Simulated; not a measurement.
# Ba2CuHgO4: do energies and stresses tell the same story?

Computed with DFT PBE, scalar-relativistic, plane waves, PAW.

Settings: cutoff 420 eV, Γ-centred mesh 10×10×4 on the computed 8-atom cell, Gaussian smearing of 0.10 eV; no spin polarisation.

Relaxed cell: P4/mmm, a = 3.921 Å, b = 3.921 Å, c = 9.767 Å, α = 90.00°, β = 90.00°, γ = 90.00°, 8 atoms in the primitive cell. Whether it is the stable form of this composition wasn't checked.

Energies at zero smearing and pressures from the stress tensor, at volumes with shape and atoms relaxed:
```
V (Å³/atom) E − E(first) (meV/atom) P (GPa)
     16.517                     0.00     9.89
     17.080                   -29.69     7.06
     17.643                   -49.75     4.39
     18.206                   -60.93     2.04
     18.769                   -64.43     0.00
     19.332                   -61.28    -1.75
     19.895                   -52.46    -3.24
     20.646                   -33.26    -4.90
```

Question: Check P = −dE/dV between neighbouring volumes, and get the bulk modulus from the pressures alone.

Answer: With 1 eV/Å³ = 160.2 GPa:
| middle V (Å³/atom) | −ΔE/ΔV (GPa) | mean P (GPa) |
| --- | --- | --- |
| 16.798 | 8.449 | 8.472 |
| 17.361 | 5.707 | 5.727 |
| 17.924 | 3.181 | 3.217 |
| 18.488 | 0.997 | 1.019 |
| 19.051 | -0.898 | -0.875 |
| 19.614 | -2.508 | -2.494 |
| 20.271 | -4.097 | -4.068 |

The two differ by 0.04 GPa at most. The mean of two end pressures misses the average over a step by about ΔV² P″/12, up to 0.03 GPa here; with that taken off 0.02 GPa remains. Around V = 18.769 Å³/atom, the two neighbours give B = −V ΔP/ΔV = 18.769 × 3.79 / 1.126 = 63.1 GPa, against B0 = 62.3 GPa from the Birch–Murnaghan fit of the energies.

Spin-orbit coupling is left out, which matters for the bands of heavy elements. Spin polarisation was left out, and a magnetic state may lie lower.

A ferromagnetic start lost its moments in a first run, so spin was left out; other magnetic orders weren't tried.

Cost: 9 runs of about 44 core-minutes in all, on Arm Neoverse V1 (shared hosts).